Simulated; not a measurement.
# TiBr2 (P-3m1): relaxation of cell and atoms with r2SCAN+U

Aim: the relaxation of cell and atoms of TiBr2 with r2SCAN+U.

All numbers are computed with an electronic-structure code; they aren't measurements. Logs are shortened: lines on timing, memory, paths and dates and some standing lists are left out, and cuts for length are marked.

## (1) The crystal as given

Symmetry: P-3m1, No. 164, trigonal system. Conventional cell: a = 3.629 Å, b = 3.629 Å, c = 6.492 Å, α = 90.00°, β = 90.00°, γ = 120.00°. Around Br (site symmetry 3m) lie 3 Ti at 2.65 Å. Ti (site symmetry -3m) has 6 Br at 2.65 Å as nearest neighbours.

## (2) Relaxation of cell and atoms, r2SCAN+U

File input.yaml:

```yaml
crystal:
  lattice:
    - [3.629, 0.0, 0.0]
    - [-1.8145, 3.1428061903, 0.0]
    - [0.0, 0.0, 6.492]
  atoms:
    - { symbol: Br, position: [0.6666666667, 0.3333333333, 0.75] }
    - { symbol: Br, position: [0.3333333333, 0.6666666667, 0.25] }
    - { symbol: Ti, position: [0.0, 0.0, 0.0] }
hamiltonian:
  xc: r2scan
  pseudopotentials: { kind: paw }
  hubbard: { sites: [{ species: Ti, l: d, u_eff: 8.0 }] }
kpoints:
  mp_grid: { grid: [8, 8, 4] }
scf:
  occupations: { method: fermi_dirac, width: 0.05 }
output:
  forces: true
  stress: true
  eigenvalues: true
relax:
  f_tol: 0.01
  max_steps: 40
  cell: { stress_tol: 0.05 }
```

Potentials or basis: built-in PAW.

The run is started by

```sh
> dft run input.yaml --threads 2 --pin off --max-ram 5632MiB --backend cpu --events-out ev --progress --plain --runs-dir out
```

The log of the run:

```text
Warning: RAYON_NUM_THREADS=2 ignored (pool sized by the plan → 2); use --threads N
Br: projections on atomic orbitals take those of the free atom [Ar 3d10] 4s2 4p5, of charge +0.00 (hamiltonian.pseudopotentials.projection_atoms); the dataset's partial waves leave at most 2.8e-6 of an orbital's norm unspanned inside its sphere
Ti: projections on atomic orbitals take those of the free atom [Ne] 3s2 3p6 3d2 4s2, of charge +0.00 (hamiltonian.pseudopotentials.projection_atoms); the dataset's partial waves leave at most 4.1e-7 of an orbital's norm unspanned inside its sphere
Engine: dft, aarch64-unknown-linux-gnu
Pseudopotentials: kind: paw
Pseudopotential: Br, paw, valence charge 7, recommended cutoff 500 eV (meta_gga), Br.paw
Pseudopotential: Ti, paw, valence charge 12, recommended cutoff 500 eV (meta_gga), Ti.paw
Functional definition: r2SCAN
  parameter k0 = 0.174
  parameter k1 = 0.065
  parameter a1 = 4.9479
  exchange = r2scan_x(k0 = k0, k1 = k1, a1 = a1)
  correlation = r2scan_c
Crystal: 3 atoms, lattice volume = 74.043 Å³
Basis set: ecut = 500 eV, 1907 PW (Γ), exchange–correlation on 108×108×192 points (64 copies of the dense FFT grid, shifted against one another)
Bands: 17, of which v1, the nominal top of the filled ones, is band 13 counted from 1 (12 counted from 0)
Symmetry: 12 space group operations
Space group: P-3m1 (ITA 164), of the structure as read, at distance tolerance 4.2e-5 Å
k-points: 35 of 256
Non-local potential: Br, projectors of the file, l = 0: 2, l = 1: 2, l = 2: 2
Non-local potential: Ti, projectors of the file, l = 0: 3, l = 1: 2, l = 2: 3, l = 3: 1
PAW form: soft (Blöchl's): semilocal exchange-correlation on the pseudo side does not see the compensation charge
PAW frozen core: Br, regenerated for the run's functional (the file was generated under x = pbe(κ = 0.804, μ = 0.2195149727645171), c = pbe(β = 0.06672455060314922))
PAW frozen core: Ti, regenerated for the run's functional (the file was generated under x = pbe(κ = 0.804, μ = 0.2195149727645171), c = pbe(β = 0.06672455060314922))
PAW one-centre angular grid: Br, 302 points (default); XC on 160 Gauss nodes
PAW one-centre angular grid: Ti, 590 points (default); XC on 160 Gauss nodes
Initial density: superposition of atomic densities (chi_scale 0.1, normalization cell, long waves of neutral atoms under a Hubbard term (reshape's long-wave potential 0.16 eV rms, cloud 2.80 Å wide))
Initial wavefunctions: pseudopotential atomic-orbital guess
Functional: x = r2scan, c = r2scan; τ floored in thin density (d = 2e-4 eV/Å³)
SCF iter   1: F=—  HF=-8087.053442 eV  |F-HF|=—  |Δ(HF+E_count)|=         —  Δρ=6.93e-2  dr2=1.01e1  dr2_τ=1.28e-1  ethr=3.10e-3  ⟨swp⟩=6.0  Hψ=3205  notcnv=0
preconditioner: auto → LDOS  [metal: Δε(μ)=0.002 eV  Ē_g=7.572 eV  σ=0.050 eV  W_gap=0.01  n_scr=22 (ndim 8)  ℏωp=18.3 eV  f_vac=0.016  D(μ)=4.73/eV (n_scr^D=36)  β→1.0]
SCF iter   2: F=—  HF=-8086.083829 eV  |F-HF|=—  |Δ(HF+E_count)|=   9.70e-1  Δρ=5.19e-2  dr2=2.66e0  dr2_τ=5.57e-2  ethr=3.10e-3  ⟨swp⟩=3.0  Hψ=1497  notcnv=0
SCF iter   3: F=—  HF=-8086.735675 eV  |F-HF|=—  |Δ(HF+E_count)|=   6.52e-1  Δρ=3.59e-2  dr2=4.85e-1  dr2_τ=3.30e-2  ethr=3.10e-3  ⟨swp⟩=3.1  Hψ=1133  notcnv=0
SCF iter   4: F=—  HF=-8086.924050 eV  |F-HF|=—  |Δ(HF+E_count)|=   1.88e-1  Δρ=1.83e-2  dr2=6.72e-2  dr2_τ=1.85e-2  ethr=1.86e-3  ⟨swp⟩=3.3  Hψ=1221  notcnv=0
SCF iter   5: F=—  HF=-8086.997021 eV  |F-HF|=—  |Δ(HF+E_count)|=   7.30e-2  Δρ=8.56e-3  dr2=2.64e-2  dr2_τ=4.01e-3  ethr=2.58e-4  ⟨swp⟩=3.5  Hψ=1296  notcnv=0
SCF iter   6: F=—  HF=-8087.010034 eV  |F-HF|=—  |Δ(HF+E_count)|=   1.30e-2  Δρ=2.52e-3  dr2=3.06e-3  dr2_τ=3.25e-4  ethr=1.02e-4  ⟨swp⟩=2.9  Hψ=1221  notcnv=0
SCF iter   7: F=—  HF=-8087.011769 eV  |F-HF|=—  |Δ(HF+E_count)|=   1.74e-3  Δρ=1.34e-3  dr2=6.61e-4  dr2_τ=6.26e-5  ethr=1.18e-5  ⟨swp⟩=2.0  Hψ=1190  notcnv=0
SCF iter   8: F=—  HF=-8087.012098 eV  |F-HF|=—  |Δ(HF+E_count)|=   3.29e-4  Δρ=5.54e-4  dr2=8.81e-5  dr2_τ=1.53e-5  ethr=2.54e-6  ⟨swp⟩=2.1  Hψ=1122  notcnv=0
SCF iter   9: F=—  HF=-8087.012212 eV  |F-HF|=—  |Δ(HF+E_count)|=   1.15e-4  Δρ=2.74e-4  dr2=2.49e-5  dr2_τ=4.57e-6  ethr=3.39e-7  ⟨swp⟩=2.0  Hψ=1026  notcnv=0
SCF iter  10: F=—  HF=-8087.012232 eV  |F-HF|=—  |Δ(HF+E_count)|=   1.92e-5  Δρ=7.75e-5  dr2=2.46e-6  dr2_τ=4.54e-7  ethr=9.57e-8  ⟨swp⟩=2.0  Hψ=1052  notcnv=0
SCF iter  11: F=—  HF=-8087.012235 eV  |F-HF|=—  |Δ(HF+E_count)|=   3.29e-6  Δρ=3.33e-5  dr2=2.59e-7  dr2_τ=6.28e-8  ethr=9.46e-9  ⟨swp⟩=2.2  Hψ=901  notcnv=0
SCF iter  12: F=-8087.012236 eV  HF=-8087.012236 eV  |F-HF|=9.59e-8  |Δ(HF+E_count)|=   9.47e-7  Δρ=1.70e-5  dr2=7.19e-8  dr2_τ=1.39e-8  ethr=3.85e-10  ⟨swp⟩=6.9  Hψ=3251  notcnv=0
SCF 1 converged in 12 iterations: F = -8087.012236 eV  dr2 = 7.19e-8
relax step   1: F+E_penalty+E_count = -8087.01223600 eV  Δ(F+E_penalty+E_count) = +0.000e0 eV  max|allowed force component| = 3.211e-1 eV/Å  Δτ_max = 0.0000 Å  P = +6.089 GPa  Ω = 74.043 Å³  (12 SCF iters, dr2 threshold 1.00e-7 eV, accepted)
Crystal: 3 atoms, lattice volume = 82.172 Å³
[... 58 lines left out ...]
Initial wavefunctions: pseudopotential atomic-orbital guess (no wavefunctions were taken with the density)
iter 1 solved again at ethr=2.99e-7 eV; its pass at ethr=3.10e-3 eV (dr2=7.76e-5 eV) is discarded
SCF iter   1: F=—  HF=-8087.250909 eV  |F-HF|=—  |Δ(HF+E_count)|=         —  Δρ=3.07e-4  dr2=6.79e-6  dr2_τ=6.59e-5  ethr=2.99e-7  ⟨swp⟩=3.9  Hψ=4902  notcnv=0
preconditioner: auto → LDOS  [insulator: Δε(μ)=0.188 eV  Ē_g=10.026 eV  σ=0.050 eV  W_gap=0.73  n_scr=22 (ndim 8)  ℏωp=16.8 eV  f_vac=0.087  D(μ)=2.04/eV (n_scr^D=10)  ε∞_Penn≈3.8  β→1.0]
SCF iter   2: F=—  HF=-8087.251085 eV  |F-HF|=—  |Δ(HF+E_count)|=   1.75e-4  Δρ=9.30e-5  dr2=5.14e-6  dr2_τ=8.69e-7  ethr=2.61e-8  ⟨swp⟩=2.0  Hψ=1082  notcnv=0
SCF iter   3: F=—  HF=-8087.251084 eV  |F-HF|=—  |Δ(HF+E_count)|=   2.03e-7  Δρ=5.78e-5  dr2=1.22e-6  dr2_τ=4.14e-7  ethr=1.98e-8  ⟨swp⟩=2.0  Hψ=971  notcnv=0
SCF iter   4: F=—  HF=-8087.251086 eV  |F-HF|=—  |Δ(HF+E_count)|=   2.01e-6  Δρ=2.32e-5  dr2=1.51e-7  dr2_τ=6.72e-8  ethr=4.71e-9  ⟨swp⟩=2.0  Hψ=693  notcnv=0
SCF iter   5: F=—  HF=-8087.251087 eV  |F-HF|=—  |Δ(HF+E_count)|=   1.54e-7  Δρ=7.01e-6  dr2=1.19e-8  dr2_τ=6.37e-9  ethr=5.82e-10  ⟨swp⟩=2.4  Hψ=964  notcnv=0
SCF iter   6: F=—  HF=-8087.251087 eV  |F-HF|=—  |Δ(HF+E_count)|=   2.37e-8  Δρ=2.60e-6  dr2=2.70e-9  dr2_τ=8.32e-10  ethr=4.56e-11  ⟨swp⟩=2.3  Hψ=1103  notcnv=0
SCF iter   7: F=—  HF=-8087.251087 eV  |F-HF|=—  |Δ(HF+E_count)|=   3.44e-9  Δρ=8.97e-7  dr2=2.95e-10  dr2_τ=8.31e-11  ethr=1.04e-11  ⟨swp⟩=2.9  Hψ=1131  notcnv=0
SCF iter   8: F=—  HF=-8087.251087 eV  |F-HF|=—  |Δ(HF+E_count)|=  6.42e-10  Δρ=2.14e-7  dr2=1.20e-11  dr2_τ=3.51e-12  ethr=1.00e-12  ⟨swp⟩=5.1  Hψ=3308  notcnv=0
SCF iter   9: F=-8087.251087 eV  HF=-8087.251087 eV  |F-HF|=1.09e-11  |Δ(HF+E_count)|=  1.07e-10  Δρ=2.07e-7  dr2=1.92e-11  dr2_τ=7.48e-13  ethr=1.00e-12  ⟨swp⟩=6.1  Hψ=2713  notcnv=0
SCF 6 converged in 9 iterations: F = -8087.251087 eV  dr2 = 1.92e-11
relax step   6: F+E_penalty+E_count = -8087.25108668 eV  Δ(F+E_penalty+E_count) = -4.141e-3 eV  max|allowed force component| = 8.605e-5 eV/Å  Δτ_max = 0.0000 Å  P = +0.003 GPa  Ω = 87.746 Å³  stress off target by 7.19e-3 GPa  SCF on the basis re-selected at this cell (its energy is not comparable with the rows above)  (9 SCF iters)
basis re-selected at this cell: Δ(F+E_penalty+E_count) = -4.141e-3 eV, ΔP = +0.005 GPa vs the last step (what re-selecting the basis moved, of the pressure what is left beyond the Pulay correction that the steps carried, after the strain that the cell walked since its last selection, with what the two solves' SCF thresholds leave and, on support functions, any second-order correction that the steps lacked; it is no measure of the basis error at this ecutwfc). The dense FFT grid was sized anew with the basis: this SCF ran on 30×30×48 points, the steps before it on 27×27×48, so part of this shift can come from that change (see relax.cell in the input reference). This SCF's stress stands 7.19e-3 GPa from its target on what of the cell is left free (relax.cell.stress_tol is 5.00e-2 GPa) and its largest allowed force component is 8.60e-5 eV/Å (relax.f_tol is 1.00e-2 eV/Å): within both
SCF converged after 9 iterations
Free energy (F): -8087.251087 eV
Harris-Foulkes:  -8087.251087 eV  (|F-HF|=1.09e-11)
Internal energy: -8087.230807 eV  (E = F + TS)
E sigma→0 (E₀):  -8087.240947 eV
Entropy (-TS):   -0.020279 eV (-6.760 meV/atom)
Fermi energy:    5.565481 eV
--- Per-component energies (eV) ---
  E_band       = -308.267602
  E_kinetic    = 537.810203
  E_local      = -2024.771919  (includes V_loc(G=0)·N_el)
  E_nonlocal   = 151.970207
  E_hartree    = 784.032333
  E_xc         = -593.226634
  E_vxc        = -359.544395  (∫ρ·V_xc dr)
  E_hubbard    = 5.299538  (on-site DFT+U / exact-exchange correction)
  E_vhub       = 0.467703  (the Hubbard potential's part of the band-sum identity)
  E_paw        = -5598.343616  (= ΣΔE_a)
  E_vpaw       = -202.642575  (= ΣTr[D̂ρ^β])
  E_aug_tail   = 0.000091  (compensation charges beyond the density's cutoff)
  E_vtau       = 20.378339  (kinetic-family band-sum trace: ∫τ·v_τ [+ j·A + Jᵃ·Aᵃ] dr)
  E_ewald      = -1349.431167
  E_core_change = -0.569845  (= ΣΔE_core)
  E_smearing   = -0.020279  (= −TS)
  E_closure    = -0.000000  (closes the sum)
  Σ components = -8087.251087   (vs F -8087.251087, Δ=0.00e0)
--- Forces (eV/Å), atoms counted from 1 ---
  atom   1  Br     0.00000000     0.00000000     0.00008605
  atom   2  Br     0.00000000    -0.00000000    -0.00008605
  atom   3  Ti    -0.00000000     0.00000000     0.00000000
  max |Σ_I F_I| component: 4.63e-17 eV/Å
--- Stress (GPa, compression-positive) ---
        0.007190       0.000000       0.000000
        0.000000       0.007190       0.000000
        0.000000       0.000000      -0.006598
  P = ⅓ Tr σ = 0.0026 GPa (0.026 kbar)
--- Band table (eV; the first three rows and the last of 35) ---
  k-point 0: bands = ["-54.6882", "-29.9141", "-29.9141", "-29.8866", "-11.4378", "-10.8888", "-0.2542", "1.8741", "1.8741", "2.4479", "2.4479", "2.4568", "5.1302", "5.1302", "8.1632", "9.6451", "9.7187"]
  k-point 1: bands = ["-54.6882", "-29.9141", "-29.9141", "-29.8866", "-11.3979", "-10.9367", "-0.0167", "1.8979", "1.8979", "2.0147", "2.4189", "2.4189", "5.1284", "5.1284", "8.6696", "9.5638", "9.9792"]
  k-point 2: bands = ["-54.6881", "-29.9140", "-29.9140", "-29.8866", "-11.3473", "-10.9954", "0.3534", "1.4653", "1.9246", "1.9246", "2.3869", "2.3869", "5.1265", "5.1265", "9.1141", "9.6383", "10.1566"]
  k-point 34: bands = ["-54.6870", "-29.9354", "-29.9279", "-29.8801", "-10.7726", "-10.7278", "-0.1504", "0.0820", "0.5309", "0.9922", "1.7714", "1.8108", "5.7321", "5.9428", "10.0373", "10.1014", "10.2853"]
Occupation matrices written to <dir>
--- Relaxed structure (5 steps of the walk, 5 accepted, 1 SCFs on fresh bases) ---
  F+E_penalty+E_count = -8087.25108668 eV   max|allowed force component| = 8.605e-5 eV/Å   (the final SCF, on the basis selected at the relaxed cell)
  cell:  # Å, volume = 87.7459 Å³
    - [3.9248584143612093, 0.0, 1.109622280129968e-34]
    - [-1.9624292071806047, 3.399027093093918, 9.680939607232823e-32]
    - [1.985028339113366e-34, 2.0009085658262734e-31, 6.5773063525196]
  atoms:
    - { symbol: Br, position: [0.6666666666666666, 0.3333333333333333, 0.7641061312588299] }
    - { symbol: Br, position: [0.3333333333333333, 0.6666666666666666, 0.23589386874117013] }
    - { symbol: Ti, position: [2.7453169499246076e-34, -1.7022384064148392e-35, -6.588873714519077e-83] }
```

It took 34 s on 2 threads of Arm Neoverse V1, shared host; peak memory 0.62 GiB.

What came out:

```
Free energy                            : -8087.2511 eV
Relaxed volume                         : 29.25 Å³/atom
Relaxed cell                           : a = 3.925 Å, b = 3.925 Å, c = 6.577 Å, α = 90.00°, β = 90.00°, γ = 120.00°
Space group after relaxing (to 0.05 Å) : P-3m1 (No. 164)
Energy gained by relaxing              : 79.6 meV/atom
Ionic steps                            : 6
Pressure after relaxing                : 0.0 GPa
Band gap on the k mesh                 : none (metal or under the smearing width)
```

Step by step:
| step | energy change (eV) | largest force (eV/Å) | volume (Å³) |
| --- | --- | --- | --- |
| 1 | 0.0000 | 0.3211 | 74.04 |
| 2 | -0.2013 | 0.1210 | 82.17 |
| 3 | -0.2287 | 0.1893 | 87.97 |
| 4 | -0.2347 | 0.0111 | 87.77 |
| 5 | -0.2347 | 0.0000 | 87.75 |
| 6 | -0.2389 | 0.0001 | 87.75 |

Final structure:
```xyz
3
Lattice="3.9249 0.0000 0.0000 -1.9624 3.3990 0.0000 0.0000 0.0000 6.5773" Properties=species:S:1:pos:R:3 pbc="T T T"
Br    1.9624    1.1330    5.0258
Br    0.0000    2.2660    1.5515
Ti    0.0000    0.0000    0.0000
```

Eigenvalues of the final occupation matrices:
```
  site  spin  trace               eigenvalues
site 1     1   1.27  0.02 0.08 0.08 0.54 0.54
```

Caveat: the volume moved by over 15 %; the plane-wave basis is chosen anew once the cell has moved, so the energies of steps on either side of that aren't comparable; U without spin polarisation on a metal has little footing; the PAW data sets come from PBE, with cores solved anew for the run's functional, which leaves a small shift of forces and pressure.
